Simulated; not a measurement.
Ga2AsP: a faulty run and its cure

Intended: Ga2AsP, PBE, plane waves and PAW. The input:

```yaml
crystal:
  lattice:
    - [1.0398907171, 0.6003811854, 3.3958689734]
    - [-1.0398907171, 0.6003811854, 3.3958689734]
    - [0.0, -1.2007623709, 3.3958689734]
  atoms:
    - { symbol: Ga, position: [0.9975557, 0.9975557, 0.9975557] }
    - { symbol: Ga, position: [0.50249104, 0.50249104, 0.50249104] }
    - { symbol: P, position: [0.62501978, 0.62501978, 0.62501978] }
    - { symbol: As, position: [0.12493347, 0.12493347, 0.12493347] }
basis:
  ecutwfc: 420
kpoints:
  mp_grid: { grid: [12, 12, 12] }
hamiltonian:
  xc: pbe
scf:
  occupations: { method: gaussian, width: 0.1 }
  max_iter: 91
output:
  forces: true
  stress: true
  eigenvalues: true
```

Command:

```bash
dft run input.yaml --threads 1 --pin off --max-ram 2560MiB --backend cpu --events-out ev --progress --plain --runs-dir out
```

From the log (HF is the Harris–Foulkes energy, dr2 the density residual in eV):

```text
Pseudopotential: P, paw, valence charge 5, recommended cutoff 420 eV (normal)
Pseudopotential: As, paw, valence charge 15, recommended cutoff 420 eV (normal)
Crystal: 4 atoms, lattice volume = 12.721 Å³
Basis set: ecut = 420 eV, 257 PW (Γ), FFT grids on a1−a3, a2−a3, a3, exchange–correlation on 30×30×50 points (8 copies of the dense FFT grid, shifted against one another)
Bands: 28, of which v1, the nominal top of the filled ones, is band 23 counted from 1 (22 counted from 0)
Symmetry: 6 space group operations
Space group: R3m (ITA 160), of the structure as read, at distance tolerance 2.3e-5 Å
k-points: 189 of 1728 (time reversal used)
Initial density: superposition of atomic densities, corrected by the library's trained network
SCF iter   1: HF=-12957.781077 eV  Δρ=1.93e0  dr2=2.99e2
SCF iter   2: HF=-12892.615237 eV  Δρ=7.87e-1  dr2=4.83e1
SCF iter   3: HF=-12865.181483 eV  Δρ=3.75e-1  dr2=2.62e1
SCF iter   4: HF=-12857.605335 eV  Δρ=1.35e-1  dr2=2.45e0
   ...
SCF iter   9: HF=-12857.148024 eV  Δρ=3.11e-4  dr2=4.21e-6
SCF iter  10: HF=-12857.148026 eV  Δρ=8.36e-5  dr2=1.77e-7
SCF iter  11: F=-12857.148027 eV  HF=-12857.148027 eV  Δρ=2.20e-5  dr2=2.18e-8
SCF 1 converged in 11 iterations: F = -12857.148027 eV  dr2 = 2.18e-8
  Residual-converged pass: ⟨swp⟩=1.1  max |occ|·‖R‖ = 4.7e-6 eV (tolerance 6.7e-6 eV) dr2=2.18e-8  dr2_onsite=2.20e-8  max |Δocc| = 7.6e-8
SCF converged after 11 iterations
Free energy (F): -12857.148027 eV
E sigma→0 (E₀):  -12857.146218 eV
Entropy (-TS):   -0.003617 eV (-0.904 meV/atom)
Fermi energy:    73.426966 eV
--- Forces (eV/Å), atoms counted from 1 ---
  atom   1  Ga     0.00000000     0.00000000   -38.19502143
  atom   2  Ga     0.00000000    -0.00000000    44.37143578
  atom   3  P      0.00000000    -0.00000000    11.94963036
  atom   4  As     0.00000000     0.00000000   -18.12602139
--- Stress (GPa, compression-positive) ---
     6976.181438       0.000000       0.000000
        0.000000    6976.181438       0.000000
        0.000000       0.000000    6918.637142
  P = ⅓ Tr σ = 6957.0000 GPa (69570.000 kbar)
```

Question: What is the cause?
A. One k-point for a metal
B. A Hubbard U on a shell that the atom lacks
C. Cartesian positions typed as fractional ones
D. A cutoff far under the potentials' need
E. Lattice vectors converted from bohr twice

Answer: E. Every length is 0.529 of its true value, so the cell is crushed to 15 % of its volume. The cure is the vectors in angstrom.

The change to the input (which also takes the smearing and iteration limit of the reference run):

```diff
 crystal:
   lattice:
-    - [1.0398907171, 0.6003811854, 3.3958689734]
-    - [-1.0398907171, 0.6003811854, 3.3958689734]
-    - [0.0, -1.2007623709, 3.3958689734]
+    - [1.965109438, 1.134556463, 6.4172648725]
+    - [-1.965109438, 1.134556463, 6.4172648725]
+    - [0.0, -2.2691129261, 6.4172648725]
 scf:
-  occupations: { method: gaussian, width: 0.1 }
-  max_iter: 91
+  occupations: { method: gaussian, width: 0.02 }
```

Result of the mended run: a pressure of 2.66 GPa, a largest force of 0.038 eV/Å, a gap on the mesh of 1.00 eV. The faulty run's energy lay 80.55 eV per atom higher.

The mended run took 69 s on 1 thread of Arm Neoverse V2, with other jobs on the host, peak memory 0.58 GiB.